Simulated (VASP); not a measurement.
ZrPbO3 under changes of volume

One of the cells (15.211 Å³/atom); the others are scaled copies at fixed shape and fractional positions:

```xyz
5
Lattice="4.2368 0.0000 0.0000 0.0000 4.2368 0.0000 0.0000 0.0000 4.2368" Properties=species:S:1:pos:R:3 pbc="T T T"
Pb    2.1184    2.1184    2.1184
Zr    0.0000    0.0000    0.0000
O     0.0000    2.1184    0.0000
O     0.0000    0.0000    2.1184
O     2.1184    0.0000    0.0000
```

The cell is a database's computed one.

```yaml
Program: VASP 6.6.1
Functional: PBEsol
Potentials_or_basis: VASP PAW PBE potentials, release 64 (Pb_d, Zr_sv, O)
Cutoff: 520 eV
k_mesh: 6 × 6 × 6
Occupations: fermi-dirac, width 0.05 eV
Spin: no spin polarisation
```

| volume (Å³/atom) | energy over the lowest point (meV/atom) | pressure (GPa) | gap on the mesh (eV) |
| --- | --- | --- | --- |
| 14.018 | 1.69 | 2.5 | 2.36 |
| 14.316 | 0.00 | -1.1 | 2.31 |
| 14.614 | 4.74 | -4.3 | 2.25 |
| 15.211 | 30.78 | -9.8 | 2.13 |
| 15.509 | ? | ? | ? |
| 15.807 | 75.17 | -14.2 | 2.03 |

Question: What does the run at 15.509 Å³/atom give?

Answer: Energy over the lowest point 50.93 meV/atom; pressure -12.2 GPa; gap on the mesh 2.08 eV.

Worked out: A Birch-Murnaghan fit of order 3 (a polynomial in V^(-2/3)) to the other rows has its minimum at 14.24 Å³/atom with B0 = V·E''(V) = 169 GPa and B' = 4.4. It gives 50.93 meV/atom at 15.509 Å³/atom, against the run's 50.93, and -dE/dV = -12.0 GPa, against -12.2. A straight line through the other rows of the gap, of slope -2.8 eV per unit of ln V, gives 2.08 eV, against the run's 2.08.

Energies are extrapolated to zero smearing.

Caveats: the PAW data sets were made with another functional, which shifts forces and pressure a little; spin-orbit coupling is left out, which as a rule narrows the gap of such compounds by several tenths of an eV.

A mesh can miss the band edges.

Run times: 6 timed runs behind this (PBEsol equation of state; inputs of 5 atoms) needed 19 to 25 s of wall time each (median 23 s), on 2 MPI ranks of AMD EPYC 7R13 (Zen 3). Launch command: `mpirun -np 2 vasp_std > vasp.out`. The hosts were shared with other jobs, which can slow a run.
